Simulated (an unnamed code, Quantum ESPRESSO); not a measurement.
## One calculation of Ge2Mo, 3 ways

```
Mo Ge
1.0
    -1.66010    1.66010    4.09319
     1.66010   -1.66010    4.09319
     1.66010    1.66010   -4.09319
Mo Ge
1 2
Cartesian
  0.0000 0.0000 0.0000
  0.0000 0.0000 2.7697
  0.0000 0.0000 5.4167
```

The cell comes from a database or a generator and needn't be the stable form of this composition.

Alike in all runs: task band structure; functional PBEsol; k mesh 11 × 11 × 11; occupations fermi-dirac, width 0.05 eV; no spin polarisation; no spin-orbit coupling. Pressure is positive in compression and, in plane waves, holds the error of the finite cutoff, which the unnamed code's Pulay term estimates and takes out.

```json
{"program and potentials": "unnamed code, all-electron LAPW, scalar-relativistic", "plane-wave cutoff (eV)": "-", "notes": "-", "pressure (GPa)": "-2.25", "largest force (eV/Å)": "0.062"}
{"program and potentials": "Quantum ESPRESSO, GBRV 1.5 PBEsol", "plane-wave cutoff (eV)": "612", "notes": "-", "pressure (GPa)": "-2.75", "largest force (eV/Å)": "0.060"}
{"program and potentials": "unnamed code, PAW datasets made for the crystal", "plane-wave cutoff (eV)": "280", "notes": "-", "pressure (GPa)": "-2.25", "largest force (eV/Å)": "0.062"}
```

Force on atom 2 (Ge), eV/Å:

```csv
program and potentials,x,y,z
"unnamed code, all-electron LAPW, scalar-relativistic",0.000,0.000,-0.062
"Quantum ESPRESSO, GBRV 1.5 PBEsol",0.000,0.000,-0.060
"unnamed code, PAW datasets made for the crystal",0.000,0.000,-0.062
```

The pressure spans -2.75 (Quantum ESPRESSO, GBRV 1.5 PBEsol) to -2.25 GPa (unnamed code, all-electron LAPW, scalar-relativistic), with all-electron results at -2.25.

The functional is the same throughout but for its coding, so the spread measures potentials, basis and numerics; runs on potential files found faulty are left out.

All three calculations put this cell under tension, so PBEsol favours a smaller volume. The geometry probably comes from a functional that binds less strongly, such as PBE, since PBEsol's altered gradient dependence generally shortens bonds in dense solids. The small axial force shows that the internal coordinate isn't fully relaxed either: it pushes Ge towards the Mo atom below it on the c axis and away from its Ge partner above. This suggests a slight rebalancing between Mo–Ge bonding, in which Mo 4d states mix with Ge 4p, and the direct Ge–Ge contact.

The crystal-specific PAW datasets reproduce the all-electron pressure and force to the printed precision, so their treatment of the core costs nothing visible in these two quantities. The Quantum ESPRESSO force is nearly the same while its pressure is more negative, which may reflect either the potentials or incomplete basis convergence. A single scalar pressure doesn't show how the contraction would divide between the a and c axes.

Wall time of the runs with 3 atoms in the input: PBEsol band structure in the unnamed code (2 runs), 16 to 30 s each on 2 threads. They ran on Arm Neoverse V2. The times give a sense of scale. The hosts were shared, so the times are rough. The unnamed code was a development build. The version of Quantum ESPRESSO was 7.5.
